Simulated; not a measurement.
Does relaxation matter for the field gradients of CaF2 with Fe replacing Ca?

Start: a supercell of CaF2 (fluorite type, Fm-3m) built from a refined structure from the COD, with all atoms left at the host's positions.

Space group Fm-3m (No. 225); a = 10.9240 Å.

```
site  Wyckoff  site symmetry       x       y       z
  Fe       4a           m-3m  0.0000  0.0000  0.0000
 Ca2      24d           m.mm  0.2500  0.2500  0.0000
 Ca8       4b           m-3m  0.5000  0.5000  0.5000
  F9      32f            .3m  0.1250  0.1250  0.1250
 F12      32f            .3m  0.6250  0.3750  0.3750
```

One atom of each set is listed; the run and its k-mesh use a cell of 24 atoms with edges of 7.72, 7.72, 7.72 Å.

Method: Kohn–Sham DFT, PBE, plane waves and PAW, scalar-relativistic, collinear spin, 420 eV cutoff, Γ-centred 3×3×3 k-points, Fermi–Dirac smearing 0.01 eV, cell charge +1. Start moments as typed (μB): 5 on each Fe, none on the rest. The program fits them to the shells of the files, so those used differ somewhat.

The largest force at the start is 1.4 eV/Å. Relaxing the ions at fixed cell moves them by 0.195 Å at most (atom 9, F) and 0.118 Å rms. End positions:

Fe (0.0000, 0.0000, 0.0000)
Ca2 (0.2500, 0.2500, 0.0000)
Ca8 (0.5000, 0.5000, 0.5000)
F9 (0.1147, 0.1147, 0.1147)
F12 (0.6281, 0.3719, 0.3719)

```
site  moved (Å)              first shell before               first shell after  V_zz before (10²¹ V/m²)  η before
  Fe      0.000                   8 F at 2.37 Å                   8 F at 2.17 Å                     0.00         –
 Ca2      0.000                   8 F at 2.37 Å              8 F at 2.35–2.44 Å                    -0.71      0.61
  F9      0.195  1 Fe at 2.37 Å, 3 Ca at 2.37 Å  1 Fe at 2.17 Å, 3 Ca at 2.44 Å                     6.98      0.00
 F12      0.059                  4 Ca at 2.37 Å             4 Ca at 2.35–2.42 Å                     0.14      0.00
```

**Question.** How do the gradients change?

**Answer.** 

| site | V_zz after | η after | change of V_zz |
| --- | --- | --- | --- |
| Fe | 0.00 | – | 0.00 |
| Ca2 | -1.18 | 0.07 | -0.47 |
| F9 | 6.38 | 0.00 | -0.60 |
| F12 | 0.57 | 0.00 | +0.43 |

The largest change of V_zz is on F9, from 6.98 to 6.38. In per cent, |V_zz| changes by +66 on Ca, -9 on F (all sites that start above 0.5). Where |V_zz| stays above 0.1, η moves most on Ca2, from 0.61 to 0.07. Other sites without a gradient aren't listed.

The defect repeats with the cell of 24 atoms, so it feels its images: sites between two images don't show the values beside a lone defect, and zeros or small values of η there can come from the images' arrangement. A uniform background compensates the cell's charge.
Before: With a gap of 0.8 eV on this mesh, small gradients can still move by 0.1 × 10²¹ V/m² or more as the k-mesh gets denser. The neighbours have not yet relaxed around the defect (largest force 1.4 eV/Å), so a real crystal will differ.
After: The relaxation keeps the site symmetry m-3m of the start, so the impurity can't leave its site; a start off the site could end lower.

Run times: of two timed runs behind this (inputs of 24 atoms), the shorter needed 72 s of wall time and the longer 2.5 min, on one thread of Arm Neoverse V1. Launch command: `dft run input.yaml --threads 1 --pin off --max-ram 3072MiB --backend cpu --events-out ev --progress --plain --runs-dir out`. The machines were shared, and the program was a development build.
